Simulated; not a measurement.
## Two states of CuWO₄

```yaml
crystal:
  lattice:
    - [4.68959, 0.00000, 0.00000]
    - [-0.72997, 5.77446, 0.00000]
    - [-0.21287, 0.11401, 4.85825]
  atoms:
    - { symbol: Cu, position: [0.50650, 0.66080, 0.25550] }
    - { symbol: Cu, position: [0.49350, 0.33920, 0.74450] }
    - { symbol: W, position: [0.97750, 0.17290, 0.24470] }
    - { symbol: W, position: [0.02250, 0.82710, 0.75530] }
    - { symbol: O, position: [0.26350, 0.38020, 0.40150] }
    - { symbol: O, position: [0.73650, 0.61980, 0.59850] }
    - { symbol: O, position: [0.21750, 0.90900, 0.44650] }
    - { symbol: O, position: [0.78250, 0.09100, 0.55350] }
    - { symbol: O, position: [0.75270, 0.35670, 0.07450] }
    - { symbol: O, position: [0.24730, 0.64330, 0.92550] }
    - { symbol: O, position: [0.78450, 0.87780, 0.07290] }
    - { symbol: O, position: [0.21550, 0.12220, 0.92710] }
```

The numbers come from plane-wave PAW DFT: PBE, with U_eff = 6.78 eV on Cu d (all-electron-ortho-atomic projectors), 420 eV, 4×3×4 (shifted by 0, 0.5, 0 steps) k points, fermi-dirac occupations (width 0.1 eV). Nothing was relaxed.

State A: Cu1 up, Cu2 up (collinear spin). State B: Cu1 up, Cu2 down (collinear spin).

Question: Compare the two self-consistent states.

Answer: State B is lower by 1.4 meV an atom at zero smearing.

```tsv
state	free energy (meV/atom)	largest moment in a small sphere (μB)	net moment (μB/cell)	gap on mesh (eV)	pressure (GPa)	largest force (eV/Å)
A	1.4	0.72	2.00	1.60	10.1	0.69
B	0.0	0.71	0.00	1.95	10.1	0.69
```

Origin: a database entry at a rescaled volume. Caveats: an odd or shifted mesh can miss the band edges, so this level's true gap may be smaller; no spin-orbit coupling, which can shift this gap by tenths of an eV; atoms or cell far from equilibrium.

Cost: of two timed runs behind this (inputs of 12 atoms), the shorter took 98 s of wall time and the longer 2.1 min, on 2 threads (processor not recorded). The program was a development build.
